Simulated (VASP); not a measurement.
# Li2Se (Fm-3m) in VASP: notebook, part 2 of 3

VASP 6.6.1.

### Step 4. Born charges and dielectric tensor, PBEsol

The input, INCAR:

```
ALGO     = Normal         # electronic algorithm
EDIFF    = 1E-8           # SCF threshold, eV
ENCUT    = 520            # plane-wave cutoff, eV
GGA      = PS             # functional
IBRION   = 8              # ionic algorithm
ISIF     = 2              # what is computed and relaxed
ISMEAR   = -1             # smearing method
LASPH    = T              # aspherical terms in the spheres
LCHARG   = F              # write CHGCAR
LEPSILON = T              # dielectric tensor by DFPT
LREAL    = F              # projectors in reciprocal space
LWAVE    = F              # write WAVECAR
NELM     = 60             # most SCF steps
PREC     = Accurate       # precision mode
SIGMA    = 0.05           # smearing width, eV
```

The input, KPOINTS:

```
k-points
0
Gamma
  8 8 8
```

The input, POSCAR:

```
Li2Se
1.0
    0.0000000000      3.0025000000      3.0025000000
    3.0025000000      0.0000000000      3.0025000000
    3.0025000000      3.0025000000      0.0000000000
Se Li
1 2
Direct
    0.0000000000      0.0000000000      0.0000000000
    0.7500000000      0.7500000000      0.7500000000
    0.2500000000      0.2500000000      0.2500000000
```

Potentials or basis: VASP PAW PBE potentials, release 64 (Se, Li_sv).

Launch:

```bash
> cat potpaw_PBE.64/Se/POTCAR potpaw_PBE.64/Li_sv/POTCAR > POTCAR
> mpirun -np 1 vasp_std > vasp.out
```

OUTCAR:

```text
EDIFF = 1E-8
   ENCUT = 520
   GGA = PS
   IBRION = 8
   ISIF = 2
   ISMEAR = -1
   LASPH = T
   LEPSILON = T
   LREAL = F
   NELM = 60
   PREC = Accurate

 ion  position               nearest neighbor table
   1  0.000  0.000  0.000-   2 2.60   3 2.60   2 2.60   2 2.60   2 2.60   3 2.60   3 2.60   3 2.60

   2  0.750  0.750  0.750-   1 2.60   1 2.60   1 2.60   1 2.60
   3  0.250  0.250  0.250-   1 2.60   1 2.60   1 2.60   1 2.60

  LATTYP: Found a face centered cubic cell.
[... 698 lines left out ...]
             X         Y         Z           dx          dy          dz
      0.000000  0.000000  0.000000     0.089038    0.907216   -0.133781
      4.503750  4.503750  4.503750     0.026566    0.270680   -0.039915
      1.501250  1.501250  1.501250     0.026566    0.270680   -0.039915

--------------------------------------------------------------------------------------------------------

 MACROSCOPIC STATIC DIELECTRIC TENSOR IONIC CONTRIBUTION
 ------------------------------------------------------
           3.745243    -0.000000    -0.000000
           0.000000     3.745243    -0.000000
          -0.000000    -0.000000     3.745243
 ------------------------------------------------------

 ELASTIC MODULI CONTR FROM IONIC RELAXATION (kBar)
 Direction    XX          YY          ZZ          XY          YZ          ZX
 --------------------------------------------------------------------------------
 XX          -0.0000      0.0000     -0.0000      0.0000      0.0000      0.0000
 YY           0.0000     -0.0000     -0.0000      0.0000     -0.0000     -0.0000
 ZZ          -0.0000     -0.0000     -0.0000      0.0000      0.0000     -0.0000
 XY           0.0000      0.0000      0.0000    -35.5389     -0.0000      0.0000
 YZ           0.0000     -0.0000      0.0000     -0.0000    -35.5389     -0.0000
 ZX           0.0000     -0.0000     -0.0000      0.0000     -0.0000    -35.5389
 --------------------------------------------------------------------------------

 PIEZOELECTRIC TENSOR IONIC CONTR  for field in x, y, z        (C/m^2)
          XX          YY          ZZ          XY          YZ          ZX
  --------------------------------------------------------------------------------
  x     0.00000    -0.00000     0.00000    -0.00000    -0.00000    -0.00000
  y    -0.00000     0.00000    -0.00000     0.00000     0.00000     0.00000
  z     0.00000    -0.00000     0.00000    -0.00000    -0.00000    -0.00000
```

stdout:

```text
POSCAR found type information on POSCAR SeLi
 POSCAR found :  2 types and       3 ions
 scaLAPACK will be used
 -----------------------------------------------------------------------------
|                                                                             |
|                                                                             |
|     You enforced a specific xc type in the INCAR file but a different       |
[... 39 lines left out ...]
 force on displaced ion       1 direction 1 :  -3.245   0.000   0.000
 Born effective charge ion    1 direction 1 :  -1.906   0.000   0.000
 Linear response progress:
 first order change of Fermi-energy   0.43763E-03
 force on displaced ion       2 direction 1 :  -2.367  -0.000  -0.000
 Born effective charge ion    2 direction 1 :   0.952   0.000   0.000
 Born effective charges drift removed
 Linear response finished
```

Wall time 5.8 min (1 thread of Intel Xeon Platinum 8488C (Sapphire Rapids), shared host); peak memory 0.29 GiB.

What came out:

* Band gap on the k mesh: 2.83 eV, indirect (least direct gap 3.24 eV)
* Electronic dielectric tensor (diagonal): 4.41
* Born charges (mean of the diagonal): Se -1.91; Li +0.95 e
* Highest phonon frequency at Γ, LO-TO splitting left out: 348 cm⁻¹

Levels at points of the mesh, in eV from the valence-band top:
```
           k point  band 2  band 3  band 4  band 5  band 6  band 7  band 8  band 9  band 10
(0.00, 0.00, 0.00)  -44.00  -11.41    0.00    0.00    0.00    3.24    5.57    5.57     5.57
(0.50, 0.00, 0.00)  -44.02  -11.04   -2.94   -0.53   -0.53    5.03    5.89    5.89     7.78
(0.50, 0.50, 0.00)  -44.01  -10.93   -2.29   -1.45   -1.45    2.83    6.14   10.21    10.21
```

Phonon frequencies in cm⁻¹ (negative: imaginary):
| q point | frequencies |
| --- | --- |
| (0.000, 0.000, 0.000) | 0 0 0 272 272 272 348 348 348 |

Electronic dielectric tensor:
```
4.41 0.00 0.00
0.00 4.41 0.00
0.00 0.00 4.41
```

Born effective charge tensors (e):
atom 1, Se
```
-1.91  0.00  0.00
 0.00 -1.91  0.00
 0.00  0.00 -1.91
```
atom 2, Li
```
0.95 0.00 0.00
0.00 0.95 0.00
0.00 0.00 0.95
```
atom 3, Li
```
0.95 0.00 0.00
0.00 0.95 0.00
0.00 0.00 0.95
```

Caveat: the cutoff is under 1.25 times the usual one of these potentials, so pressure, stress and relaxed cells hold a basis-set (Pulay) error; the PAW data sets were made with another functional, which shifts forces and pressure a little. A k mesh can miss the band edges.

### Step 5. Band structure, PBE0

POSCAR is that of step 4.

The input, INCAR.step1:

```
SYSTEM = Li2Se
PREC = Accurate ; ENCUT = 520
EDIFF = 1E-5 ; ISMEAR = -1
SIGMA = 0.05 ; LREAL = .False.
LASPH = .True. ; NELM = 100
ALGO = Normal ; ISIF = 2
LWAVE = .True. ; LCHARG = .False.
NBANDS = 13 ; GGA = PE
```

The input, INCAR.step2:

```
SYSTEM = Li2Se
PREC = Accurate ; ENCUT = 520
EDIFF = 1E-7 ; ISMEAR = -1
SIGMA = 0.05 ; LREAL = .False.
LASPH = .True. ; NELM = 100
ALGO = Normal ; ISIF = 2
LWAVE = .False. ; LCHARG = .False.
GGA = PE ; LHFCALC = .True.
AEXX = 0.25 ; PRECFOCK = Fast
HFRCUT = -1 ; NBANDS = 13
ISTART = 1
```

The input, KPOINTS:

```
Automatic mesh
0
Gamma
  4 4 4
  0 0 0
```

The input, KPOINTS_OPT:

```
path GXWKGLUWLK,UX
8
line-mode
reciprocal
 0.0000000000  0.0000000000  0.0000000000  G
 0.5000000000  0.0000000000  0.5000000000  X

 0.5000000000  0.0000000000  0.5000000000  X
 0.5000000000  0.2500000000  0.7500000000  W

 0.5000000000  0.2500000000  0.7500000000  W
 0.3750000000  0.3750000000  0.7500000000  K

 0.3750000000  0.3750000000  0.7500000000  K
 0.0000000000  0.0000000000  0.0000000000  G

 0.0000000000  0.0000000000  0.0000000000  G
 0.5000000000  0.5000000000  0.5000000000  L

 0.5000000000  0.5000000000  0.5000000000  L
 0.6250000000  0.2500000000  0.6250000000  U

 0.6250000000  0.2500000000  0.6250000000  U
 0.5000000000  0.2500000000  0.7500000000  W

 0.5000000000  0.2500000000  0.7500000000  W
 0.5000000000  0.5000000000  0.5000000000  L

 0.5000000000  0.5000000000  0.5000000000  L
 0.3750000000  0.3750000000  0.7500000000  K

 0.6250000000  0.2500000000  0.6250000000  U
 0.5000000000  0.0000000000  0.5000000000  X
```

Potentials or basis: VASP PAW PBE potentials, release 64 (Se, Li_sv).

Launch:

```bash
> cat potpaw_PBE.64/Se/POTCAR potpaw_PBE.64/Li_sv/POTCAR > POTCAR
> cp INCAR.step1 INCAR
> mpirun -np 1 vasp_std > vasp.out
> cp INCAR.step2 INCAR
> mpirun -np 1 vasp_std > vasp.out
```

OUTCAR:

```text
SYSTEM = Li2Se
   PREC = Accurate
   ENCUT = 520
   EDIFF = 1E-7
   ISMEAR = -1
   LREAL = .False.
   LASPH = .True.
   NELM = 100
   ISIF = 2
   GGA = PE
   LHFCALC = .True.
   AEXX = 0.25
   PRECFOCK = Fast
   ISTART = 1

 ion  position               nearest neighbor table
   1  0.000  0.000  0.000-   2 2.60   3 2.60   2 2.60   2 2.60   2 2.60   3 2.60   3 2.60   3 2.60

   2  0.750  0.750  0.750-   1 2.60   1 2.60   1 2.60   1 2.60
   3  0.250  0.250  0.250-   1 2.60   1 2.60   1 2.60   1 2.60

  LATTYP: Found a face centered cubic cell.
 ALAT       =     6.0050000000

  Lattice vectors:

 A1 = (   0.0000000000,   3.0025000000,   3.0025000000)
 A2 = (   3.0025000000,   0.0000000000,   3.0025000000)
 A3 = (   3.0025000000,   3.0025000000,   0.0000000000)

Analysis of symmetry for initial positions (statically):
=====================================================================
 Subroutine PRICEL returns:
 Original cell was already a primitive cell.

 Routine SETGRP: Setting up the symmetry group for a
[... 172 lines left out ...]
      3     -12.5435      2.00000
      4      -0.0191      2.00000
      5      -0.0191      2.00000
      6      -0.0191      2.00000
      7       5.0201      0.00000
      8       7.3771      0.00000
      9       7.3771      0.00000
     10       7.3771      0.00000
     11      12.4909      0.00000
     12      12.4909      0.00000
     13      12.8439      0.00000
[... 98 lines left out ...]
  band No.  band energies     occupation
      1     -47.8443      2.00000
      2     -47.8443      2.00000
      3     -11.9672      2.00000
      4      -2.1218      2.00000
      5      -2.1218      2.00000
      6      -1.9049      2.00000
      7       6.7429      0.00000
      8       8.2165      0.00000
      9       9.9028      0.00000
     10       9.9028      0.00000
     11      13.1406      0.00000
     12      13.1407      0.00000
     13      14.0989      0.00000

------------------------ aborting loop because EDIFF is reached ----------------------------------------

  FORCE on cell =-STRESS in cart. coord.  units (eV):
  Direction    XX          YY          ZZ          XY          YZ          ZX
  --------------------------------------------------------------------------------------
  -------------------------------------------------------------------------------------
  Total       -0.2286594     -0.2286594     -0.2286594      0.0000000      0.0000000     -0.0000000
  in kB       -6.7673817     -6.7673817     -6.7673817      0.0000000      0.0000000     -0.0000000
  external PRESSURE =      -6.7673817 kB  Pullay stress =       0.0000000 kB

 VOLUME and BASIS-vectors are now :
 -----------------------------------------------------------------------------
  energy-cutoff  :      520.00
  volume of cell :       54.14
      direct lattice vectors                 reciprocal lattice vectors
     0.000000000  3.002500000  3.002500000    -0.166527893  0.166527893  0.166527893
     3.002500000  0.000000000  3.002500000     0.166527893 -0.166527893  0.166527893
     3.002500000  3.002500000  0.000000000     0.166527893  0.166527893 -0.166527893

 POSITION                                       TOTAL-FORCE (eV/Angst)
 -----------------------------------------------------------------------------------
      0.00000      0.00000      0.00000         0.000000      0.000000      0.000000
      4.50375      4.50375      4.50375        -0.000000     -0.000000     -0.000000
      1.50125      1.50125      1.50125         0.000000      0.000000      0.000000
 -----------------------------------------------------------------------------------
    total drift:                                0.000000      0.000000      0.000000

  FREE ENERGIE OF THE ION-ELECTRON SYSTEM (eV)
  ---------------------------------------------------
  free  energy   TOTEN  =       -13.4290309518 eV

  energy  without entropy=      -13.4290309518  energy(sigma->0) =      -13.42903095
```

OUTCAR.step1:

```text
SYSTEM = Li2Se
   PREC = Accurate
   ENCUT = 520
   EDIFF = 1E-5
   ISMEAR = -1
   LREAL = .False.
[... 335 lines left out ...]
      0.00000      0.00000      0.00000        -0.000000     -0.000000     -0.000000
      4.50375      4.50375      4.50375        -0.000000     -0.000000     -0.000000
      1.50125      1.50125      1.50125         0.000000      0.000000      0.000000
 -----------------------------------------------------------------------------------
    total drift:                                0.000000     -0.000000      0.000000

  FREE ENERGIE OF THE ION-ELECTRON SYSTEM (eV)
  ---------------------------------------------------
  free  energy   TOTEN  =       -11.1214347343 eV

  energy  without entropy=      -11.1214347343  energy(sigma->0) =      -11.12143473
```

OSZICAR.step1:

```text
N       E                     dE             d eps       ncg     rms          rms(c)
DAV:   1     0.450858712338E+02    0.45086E+02   -0.51204E+03   208   0.882E+02
DAV:   2    -0.374186426055E+01   -0.48828E+02   -0.45895E+02   258   0.190E+02
DAV:   3    -0.111786685765E+02   -0.74368E+01   -0.73901E+01   401   0.449E+01
DAV:   4    -0.113046181527E+02   -0.12595E+00   -0.12592E+00   266   0.875E+00
DAV:   5    -0.113073346994E+02   -0.27165E-02   -0.27165E-02   322   0.839E-01    0.275E+00
DAV:   6    -0.111272126119E+02    0.18012E+00   -0.24267E-01   241   0.193E+00    0.169E+00
DAV:   7    -0.111131817248E+02    0.14031E-01   -0.12061E-01   277   0.147E+00    0.751E-01
DAV:   8    -0.111212913093E+02   -0.81096E-02   -0.16647E-02   249   0.724E-01    0.266E-01
DAV:   9    -0.111211126725E+02    0.17864E-03   -0.54529E-04   295   0.134E-01    0.150E-01
DAV:  10    -0.111214294267E+02   -0.31675E-03   -0.65031E-04   223   0.122E-01    0.645E-02
DAV:  11    -0.111214347343E+02   -0.53077E-05   -0.43218E-05   298   0.382E-02
   1 F= -.11121435E+02 E0= -.11121435E+02  d E =-.937101E-11
```

Wall time 8.4 min (1 thread of Intel Xeon Platinum 8559C (Emerald Rapids), shared host); peak memory 0.19 GiB.

Results:

```
Free energy             : -13.4290 eV
Band gap on the k mesh  : 4.52 eV, indirect (least direct gap 5.04 eV)
Band gap along the path : 4.52 eV, indirect (least direct gap 5.04 eV)
```

Levels at the corners of the path, in eV from the valence-band top:
| point | band 3 | band 4 | band 5 | band 6 | band 7 | band 8 | band 9 | band 10 |
| --- | --- | --- | --- | --- | --- | --- | --- | --- |
| Γ | -12.52 | 0.00 | 0.00 | 0.00 | 5.04 | 7.40 | 7.40 | 7.40 |
| X | -11.96 | -2.55 | -1.57 | -1.57 | 4.52 | 7.94 | 12.37 | 12.37 |
| X | -11.96 | -2.55 | -1.57 | -1.57 | 4.52 | 7.94 | 12.37 | 12.37 |
| W | -11.95 | -2.10 | -2.10 | -1.89 | 6.76 | 8.24 | 9.92 | 9.92 |
| W | -11.95 | -2.10 | -2.10 | -1.89 | 6.76 | 8.24 | 9.92 | 9.92 |
| K | -11.96 | -2.30 | -2.28 | -1.28 | 5.71 | 9.07 | 10.41 | 10.85 |
| K | -11.96 | -2.30 | -2.28 | -1.28 | 5.71 | 9.07 | 10.41 | 10.85 |
| Γ | -12.52 | 0.00 | 0.00 | 0.00 | 5.04 | 7.40 | 7.40 | 7.40 |
| Γ | -12.52 | 0.00 | 0.00 | 0.00 | 5.04 | 7.40 | 7.40 | 7.40 |
| L | -12.09 | -3.22 | -0.58 | -0.58 | 6.88 | 7.71 | 7.71 | 9.74 |
| L | -12.09 | -3.22 | -0.58 | -0.58 | 6.88 | 7.71 | 7.71 | 9.74 |
| U | -11.96 | -2.30 | -2.28 | -1.28 | 5.71 | 9.07 | 10.41 | 10.85 |
| U | -11.96 | -2.30 | -2.28 | -1.28 | 5.71 | 9.07 | 10.41 | 10.85 |
| W | -11.95 | -2.10 | -2.10 | -1.89 | 6.76 | 8.24 | 9.92 | 9.92 |
| W | -11.95 | -2.10 | -2.10 | -1.89 | 6.76 | 8.24 | 9.92 | 9.92 |
| L | -12.09 | -3.22 | -0.58 | -0.58 | 6.88 | 7.71 | 7.71 | 9.74 |
| L | -12.09 | -3.22 | -0.58 | -0.58 | 6.88 | 7.71 | 7.71 | 9.74 |
| K | -11.96 | -2.30 | -2.28 | -1.28 | 5.71 | 9.07 | 10.41 | 10.85 |
| U | -11.96 | -2.30 | -2.28 | -1.28 | 5.71 | 9.07 | 10.41 | 10.85 |
| X | -11.96 | -2.55 | -1.57 | -1.57 | 4.52 | 7.94 | 12.37 | 12.37 |

Caveat: the k mesh is coarse (spacing up to 0.45 Å⁻¹), so the values aren't converged, least of all with exact exchange; the cutoff is under 1.25 times the usual one of these potentials, so pressure, stress and relaxed cells hold a basis-set (Pulay) error; the PAW data sets were made with another functional, which shifts forces and pressure a little.

[end of part 2 of 3]
